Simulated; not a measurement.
YSb:

```
CELL_PARAMETERS angstrom
0.00000 3.09500 3.09500
3.09500 0.00000 3.09500
3.09500 3.09500 0.00000
ATOMIC_POSITIONS crystal
Sb 0.00000 0.00000 0.00000
Y 0.50000 0.50000 0.50000
```

- Program: an electronic-structure code
- Task: relaxation of cell and atoms
- Functional: PBEsol
- Potentials or basis: built-in PAW
- Cutoff: 420 eV (not typed: the program's choice for these potentials)
- k mesh: 8 × 8 × 8
- Occupations: fermi-dirac, width 0.05 eV
- Spin: no spin polarisation

At the start: volume 29.65 Å³/atom.

**Question.** Where does the relaxation end?

**Answer.** It ends after 5 steps and the volume is 28.63 Å³/atom (-3.4 %); space group Fm-3m (No. 225, to 0.05 Å).

Step by step:
```tsv
step	energy change (eV)	largest force (eV/Å)	volume (Å³)
1	0.0000	0.0000	59.29
2	-0.0058	0.0000	55.73
3	-0.0143	0.0000	57.33
4	-0.0143	0.0000	57.25
5	-0.0141	0.0000	57.25
```

Final structure:
```yaml
crystal:
  lattice:
    - [0.00000, 3.05910, 3.05910]
    - [3.05910, 0.00000, 3.05910]
    - [3.05910, 3.05910, 0.00000]
  atoms:
    - { symbol: Sb, position: [0.00000, 0.00000, 0.00000] }
    - { symbol: Y, position: [0.50000, 0.50000, 0.50000] }
```

Caveat: the plane-wave basis is chosen anew once the cell has moved, so the energies of steps on either side of that aren't comparable; the PAW data sets come from PBE, with cores solved anew for the run's functional, which leaves a small shift of forces and pressure.

The PBEsol cell relaxation behind this (2 atoms in its input) took 5.6 s on 2 threads of Arm Neoverse V1, with a peak memory of 0.34 GiB. Launch command: `dft run input.yaml --threads 2 --pin off --max-ram 5632MiB --backend cpu --events-out ev --progress --plain --runs-dir out`. The host was shared, and the program was a development build.
